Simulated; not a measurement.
The system is SbAs.

```
Sb As
1.0
     2.03271    1.17359    3.71659
    -2.03271    1.17359    3.71659
     0.00000   -2.34718    3.71659
Sb As
1 1
Direct
  0.77090 0.77090 0.77090
  0.22910 0.22910 0.22910
```

The cell is a database's computed one.

Base run:

- Program: an electronic-structure code
- Functional: PBEsol
- Potentials or basis: built-in PAW
- Cutoff: 420 eV (not typed: the program's choice for these potentials)
- k mesh: 6 × 6 × 6
- Occupations: fermi-dirac, width 0.05 eV
- Spin: spin-orbit coupling, no magnetisation

Its results: band gap on the k mesh none (metal or under the smearing width); pressure -1.8 GPa; largest force 0.046 eV/Å.

Question: The run is repeated on the same cell with these changes: functional from PBEsol to r2SCAN; cutoff from 420 eV (not typed: the program's choice for these potentials) to 500 eV (not typed: the program's choice for these potentials). What comes out?

Answer: Band gap on the k mesh none (metal or under the smearing width); pressure -0.2 GPa; largest force 0.116 eV/Å.

Caveats: the PAW data sets come from PBE, with cores solved anew for the run's functional, which leaves a small shift of forces and pressure.

Wall times with 2 atoms in the input: PBEsol band structure with spin-orbit coupling, 43 s; r2SCAN band structure with spin-orbit coupling, 2 min. They ran on 2 threads of Intel Xeon at 2.5 GHz (Skylake/Cascade Lake). Each time covers all that its run computed. The hosts were shared, and the program was a development build.
